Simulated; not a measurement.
A plane-wave DFT run (scalar-relativistic PAW potentials unless the input names others): input and command.

```yaml
crystal:
  lattice:
    - [1.5834384723, 0.9144359299, 3.4574050622]
    - [-1.583682058, 0.9143218987, 3.4575468084]
    - [-0.0002205468, -1.8284584846, 3.4573967634]
  atoms:
    - { symbol: Mg, position: [-3.7177e-06, -3.9044e-06, 7.7856e-06] }
    - { symbol: O, position: [0.4291854166, 0.4290982743, 0.4291645381] }
    - { symbol: O, position: [0.5708183012, 0.57090563, 0.5708276763] }
basis:
  ecutwfc: 420
kpoints:
  mp_grid: { grid: [12, 12, 12] }
hamiltonian:
  xc: pbesol
scf:
  occupations: { method: fermi_dirac, width: 0.3 }
output:
  forces: true
  eigenvalues: true
  stress: true
```

```bash
dft run input.yaml --threads 2 --pin off --max-ram 5120MiB --backend cpu --events-out ev --progress --plain --runs-dir out
```

Abridged log:
```
Warning: the atoms were moved onto the symmetric positions of the space group found under crystal.symmetry.tolerance 1.0e-5 (fractional; ...
band count auto-derived: 16 (N_el = 22.0; filled up to band 11; 15 by the electrons, moments and atoms)
Pseudopotentials: kind: paw
Pseudopotential: Mg, paw, valence charge 10, recommended cutoff 420 eV (normal)
Pseudopotential: O, paw, valence charge 6, recommended cutoff 420 eV (normal)
Functional definition: PBEsol
Crystal: 3 atoms, lattice volume = 30.035 Å³
Basis set: ecut = 420 eV, 599 PW (Γ), exchange–correlation on 54×54×54 points (8 copies of the dense FFT grid, shifted against one another)
Bands: 16, of which v1, the nominal top of the filled ones, is band 11 counted from 1 (10 counted from 0)
Symmetry: 2 space group operations
Space group: P-1 (ITA 2), of the structure as read, at distance tolerance 3.1e-5 Å
k-points: 868 of 1728
Initial density: superposition of atomic densities (neutral atoms: chi_scale 0, normalization atom), corrected by the library's trained network
Initial wavefunctions: pseudopotential atomic-orbital guess
Functional: x = pbesol(κ = 0.804, μ = 0.12345679), c = pbesol(β = 0.046)
SCF iter   1: F=—  HF=-3033.676533 eV  |F-HF|=—  |Δ(HF+E_count)|=         —  Δρ=1.37e-2  dr2=4.99e-2  ethr=1.77e-3  ⟨swp⟩=5.5  Hψ=65490  notcnv=0
SCF iter   2: F=—  HF=-3033.662838 eV  |F-HF|=—  |Δ(HF+E_count)|=   1.37e-2  Δρ=5.14e-3  dr2=4.13e-3  ethr=2.27e-4  ⟨swp⟩=2.0  Hψ=25271  notcnv=0
SCF iter   3: F=—  HF=-3033.661595 eV  |F-HF|=—  |Δ(HF+E_count)|=   1.24e-3  Δρ=1.39e-3  dr2=1.70e-4  ethr=1.88e-5  ⟨swp⟩=2.0  Hψ=18526  notcnv=0
SCF iter   4: F=—  HF=-3033.661718 eV  |F-HF|=—  |Δ(HF+E_count)|=   1.23e-4  Δρ=2.02e-4  dr2=3.51e-6  ethr=7.75e-7  ⟨swp⟩=2.1  Hψ=21674  notcnv=0
SCF iter   5: F=—  HF=-3033.661740 eV  |F-HF|=—  |Δ(HF+E_count)|=   2.15e-5  Δρ=1.61e-5  dr2=2.77e-8  ethr=1.60e-8  ⟨swp⟩=2.4  Hψ=21584  notcnv=0
SCF iter   6: F=-3033.661740 eV  HF=-3033.661740 eV  |F-HF|=1.35e-9  |Δ(HF+E_count)|=   6.57e-9  Δρ=3.33e-6  dr2=1.66e-9  ethr=1.26e-10  ⟨swp⟩=2.5  Hψ=51103  notcnv=0
SCF 1 converged in 6 iterations: F = -3033.661740 eV  dr2 = 1.66e-9
SCF converged after 6 iterations
Free energy (F): -3033.661740 eV
Harris-Foulkes:  -3033.661740 eV  (|F-HF|=1.35e-9)
Internal energy: -3033.652096 eV  (E = F + TS)
E sigma→0 (E₀):  -3033.656918 eV
Entropy (-TS):   -0.009644 eV (-3.215 meV/atom)
Fermi energy:    8.368814 eV
--- Forces (eV/Å), atoms counted from 1 ---
  atom   1  Mg     0.00000000     0.00000000     0.00000000
  atom   2  O     -0.00018392     0.00006315    -0.02028785
  atom   3  O      0.00018392    -0.00006315     0.02028785
--- Stress (GPa, compression-positive) ---
        0.030369      -0.001171       0.003068
       -0.001171       0.031444      -0.002616
        0.003068      -0.002618       0.233856
  P = ⅓ Tr σ = 0.0986 GPa (0.986 kbar)
```

Apart from outputs, empty bands and the relaxation, which only the reference makes, the input differs from a reference run on usual settings in scf.occupations.method: "gaussian" → "fermi_dirac"; scf.occupations.width: 0.05 → 0.3. The reference, at the same geometry, ended its own course with pressure 0.02 GPa, largest force 0.001 eV/Å, gap on the mesh 2.48 eV. This run converged in 6 SCF iterations with an energy at zero smearing 1.14 meV/atom above the reference's, pressure 0.10 GPa, largest force 0.020 eV/Å, gap on the mesh 2.48 eV. Its smearing width is looser than usual, and the result moved.

Time: 9.4 s on 2 threads of Intel(R) Xeon(R) Platinum 8259CL CPU @ 2.50GHz (Skylake/Cascade Lake), on a shared host, peak memory 0.65 GiB.